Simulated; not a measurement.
The system is SiO2.

```
Si O
1.0
    -2.83790    2.83790    5.66021
     2.83790   -2.83790    5.66021
     2.83790    2.83790   -5.66021
Si O
4 8
Direct
  0.87500 0.26362 0.88862
  0.01362 0.62500 0.88862
  0.73638 0.12500 0.11138
  0.37500 0.98638 0.11138
  0.63373 0.13373 0.50000
  0.46788 0.96788 0.93575
  0.03212 0.53212 0.06425
  0.11627 0.11627 0.00000
  0.88373 0.88373 0.00000
  0.86627 0.36627 0.50000
  0.28212 0.71788 0.00000
  0.71788 0.28212 0.00000
```

The cell comes from a database or a generator and needn't be the stable form of this composition.

Base run:

```yaml
Program: an electronic-structure code
Functional: PBE
Potentials_or_basis: all-electron LAPW, scalar-relativistic
Cutoff: 501 eV (chosen from the basis error)
Basis_error_allowed: 0.002 eV/atom
k_mesh: 7 × 7 × 7
Occupations: fermi-dirac, width 0.05 eV
Spin: no spin polarisation
```

Its results: band gap on the k mesh 4.84 eV, direct; pressure -0.1 GPa; largest force 0.013 eV/Å.

The run is repeated on the same cell with these changes: functional from PBE to r2SCAN. What comes out?

Band gap on the k mesh 5.47 eV, direct; pressure -4.4 GPa; largest force 0.451 eV/Å.

r2SCAN gives the wider gap, since meta-GGAs in the generalised Kohn-Sham scheme recover part of the derivative discontinuity.

Timing: of two timed runs behind this (inputs of 12 atoms), the shorter took 4.1 min of wall time and the longer 5 min, on 8 threads of AMD EPYC (Zen 3). Among them: r2SCAN band structure, 5 min. Launch command: `dft run input.yaml --threads 8 --pin off --max-ram 24576MiB --backend cpu --events-out ev --progress --plain --runs-dir out`. The hosts were shared, and the program was a development build.
